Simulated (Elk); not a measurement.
NaCl:

```xyz
2
Lattice="0.0000 2.7941 2.7941 2.7941 0.0000 2.7941 2.7941 2.7941 0.0000" Properties=species:S:1:pos:R:3 pbc="T T T"
Cl    2.7941    2.7941    2.7941
Na    0.0000    0.0000    0.0000
```

The cell is a database's computed one.

Base run:

- Program: Elk 11.2.3 (patched build)
- Functional: LDA
- Potentials or basis: APW+lo
- rgkmax: 8
- k mesh: 8 × 8 × 8
- Occupations: fermi-dirac, width 0.05 eV
- Spin: no spin polarisation

Its results: band gap on the k mesh 4.81 eV, direct.

**Question.** The run is repeated on the same cell with these changes: functional from LDA to TB-mBJ. What comes out?

**Answer.** Band gap on the k mesh 8.40 eV, direct.

Caveats: this is a model potential without an energy functional, so only levels have meaning (some runs).

Wall times with 2 atoms in the input: LDA band structure, 6.3 s; TB-mBJ band structure, 23 s. They ran on 4 threads of Intel Xeon Platinum 8488C (Sapphire Rapids). Each time covers all that its run computed. The hosts were shared, so the times are rough.
